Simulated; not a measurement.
Crystal: GaNi.

```xyz
2
Lattice="2.8860 0.0000 0.0000 0.0000 2.8860 0.0000 0.0000 0.0000 2.8860" Properties=species:S:1:pos:R:3 pbc="T T T"
Ga    0.0000    0.0000    0.0000
Ni    1.4430    1.4430    1.4430
```

Program: an electronic-structure code. Alike in all runs: task single point; level PBE; potentials or basis built-in PAW; cell as given; cutoff (eV) 420; smearing fermi-dirac 0.05 eV.

Q: Order these runs on this cell by their pressure, lowest first.
A. spin collinear, ferromagnetic start; fixed moment (μB) 0.8; k mesh 8 × 8 × 8
B. spin collinear, ferromagnetic start; fixed moment (μB) 1.2; k mesh 8 × 8 × 8
C. spin off; k mesh 9 × 9 × 9
D. spin collinear, ferromagnetic start; fixed moment (μB) 1.5; k mesh 8 × 8 × 8
E. spin collinear, ferromagnetic start; fixed moment (μB) 2.0; k mesh 8 × 8 × 8

A: C (5.6 GPa), A (8.9 GPa), B (14.4 GPa), D (19.3 GPa), E (28.2 GPa).

Caveats: the total moment is fixed, so each spin has its own Fermi level (some runs); the thresholds are loose for stress (some runs); the pressure on the cell as given is tens of GPa (some runs).

Run times: 5 timed runs behind this (PBE single point; inputs of 2 atoms) took 0.71 to 1.4 s of wall time each (median 1.2 s), on 2 threads of Arm Neoverse V2. The hosts were shared, so the times are rough. The program was a development build.
